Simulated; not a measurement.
# MgPd: the change of pressure with volume per atom

Results calculated with an electronic-structure code, not measured. Periodic Kohn-Sham DFT of a crystal at fixed atoms; pressure and stress are positive in compression; the energy is the free energy less that of spherical unpolarised free atoms; site moments are those in the method's own spheres, positive along +z.

Cell of the first row (space group Pm-3m, No. 221):
```
MgPd
1.0
      3.1064     0.0000     0.0000
      0.0000     3.1064     0.0000
      0.0000     0.0000     3.1064
Mg Pd
1 1
Direct
  0.00000 0.00000 0.00000
  0.50000 0.50000 0.50000
```

Settings of every row: method frozen-core PAW; functional PBE; relativity scalar; k mesh 12x12x12; filling fermi-dirac; smearing width 0.03 eV; wave cutoff 420 eV; paw set soft_2.

Atom start moment: 0 on all atoms.

| row | volume per atom (Å³) | pressure (GPa) |
| --- | --- | --- |
| 1 | 14.988 | 8.467 |
| 2 | 15.383 | 5.24 |
| 3 | 15.777 | 2.424 |
| 4 | 16.172 | -0.031 |
| 5 | 16.566 | ? |

Question: what pressure should row 5 give?

Worked fit of pressure. Take u = (V_r/V)^(2/3) − 1 with V_r = 15.58 Å³ an atom, which is twice the finite (Eulerian) strain; such expansions in the strain, on which the Birch-Murnaghan equation of state is built, carry the rest volume and the bulk modulus. The shown rows have u = 0.02616, 0.00852, -0.00834, -0.02456. Least squares give pressure = 3.7838 + 166.814 × u + 467.12 × u² GPa; a straight line predicts inner rows, each left out in turn, worse (root mean square 0.19 against 0.0023 GPa). The rows lie off it by 0.000, 0.001, -0.001, 0.000. The pressure vanishes at u = -0.0243, or V = 16.17 Å³ an atom, and there the bulk modulus at fixed shape and fractions is B = −V dP/dV = (2/3)(1 + u) dP/du = 93.7 GPa. The withheld row has u = -0.04008, so the fit gives 3.7838 + 166.814 × (-0.04008) + 467.12 × (-0.04008)² = -2.152 GPa.

The calculation gave -2.173 GPa. The fit lies 0.021 GPa (0.2 % of the column's range) above it; its largest miss of a shown row is 0.001 GPa. This row lies beyond the range of the fit.

Run times: 5 timed runs behind this (inputs of 2 atoms) needed 3.2 to 9.4 s of wall time each (median 3.2 s), on one thread (processor not recorded). The program was a development build.
